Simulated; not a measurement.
## What moves the field gradients of RbSbWO₆?

Cell of run 1: a Materials Project structure (computed, not necessarily an observed phase), atoms as given.

```xyz
18
Lattice="-3.6518 5.2423 3.7083 3.6518 -5.2423 3.7083 3.6518 5.2423 -3.7083" Properties=species:S:1:pos:R:3 pbc="T T T"
Rb    1.8259   -1.4901    3.9684
Rb    1.8259    6.7323    0.2601
Sb    3.6518    0.0000    0.0084
Sb    0.0000    0.0000    0.0084
W     1.8259    2.6271   -1.8373
W     1.8259    2.6151    1.8710
O    -1.8259    4.4623    3.6945
O     1.8259    3.2402    0.0046
O     0.4398    1.3406    1.4270
O    -0.4473    6.5728    2.2840
O     0.4473    1.3305    5.9923
O     3.2120    1.3406    1.4270
O     5.4776    0.7799   -0.0137
O     1.8259    2.0021    3.7128
O     3.2044    3.9118    2.2840
O     4.0915   -1.3406    1.4270
O     3.2120    3.9017   -2.2813
O     0.4473    3.9118    2.2840
```

Sites (sets of like atoms) are named by element and the number of their first atom in this list.

All runs are DFT with the program (plane waves and PAW, scalar-relativistic unless spin–orbit coupling is named, Γ-centred meshes, Fermi–Dirac smearing where given) in this cell.

Run 1: PBE, atoms as given; 420 eV, 4×4×4 k-points, smearing 0.02 eV.
Run 2: r2SCAN, atoms as given; 500 eV, 4×4×4 k-points, smearing 0.02 eV.
Run 3: PBE, atoms as given; 550 eV, 4×4×4 k-points, smearing 0.02 eV.

```csv
run,Sb V_zz (η),W V_zz (η),O8 V_zz (η),O9 V_zz (η),O10 V_zz (η)
1,-5.17 (0.55),9.44 (0.89),3.46 (0.21),8.09 (0.21),8.14 (0.20)
2,?,?,?,?,?
3,-5.17 (0.55),9.44 (0.89),3.48 (0.21),8.11 (0.21),8.16 (0.20)
```

V_zz in 10²¹ V/m²; 5 of the 7 sets of like atoms are followed.

Task: Estimate the row of run 2.

Result: Sb: -5.46 (0.55); W: 9.79 (0.79); O8: 3.74 (0.21); O9: 8.12 (0.23); O10: 8.18 (0.21). It lies nearest to run 1, from whose tensors on these sites it differs by 0.56 at most (largest principal value of the difference, on W). Taken one at a time, the functional (r2SCAN with its higher cutoff) moves the tensors on these sites by up to 0.56 (largest principal value of the change, on W), the cutoff by 0.02 (O9).

Without spin–orbit coupling the gradients at and beside W can be off by some per cent, at some sites by more. With these PAW files V_zz is typically within 2 to 3 % of all-electron values, but misses above 10 % occur on Sb. In runs 1, 2, 3 the atoms aren't at the calculated equilibrium (largest force 0.72, 0.86, 0.72 eV/Å). The cell isn't the equilibrium one in run 2 (calculated pressure -8 GPa), and the entry's cell may itself be off.

Cost: 3 timed runs behind this (inputs of 18 atoms) needed 72 s to 2.5 min of wall time each, on one thread of AMD EPYC 7R43 (Zen 3). Launch command: `dft run input.yaml --threads 1 --pin off --max-ram 2560MiB --backend cpu --events-out ev --progress --plain --runs-dir out`. The hosts were shared with other jobs. The program was a development build.
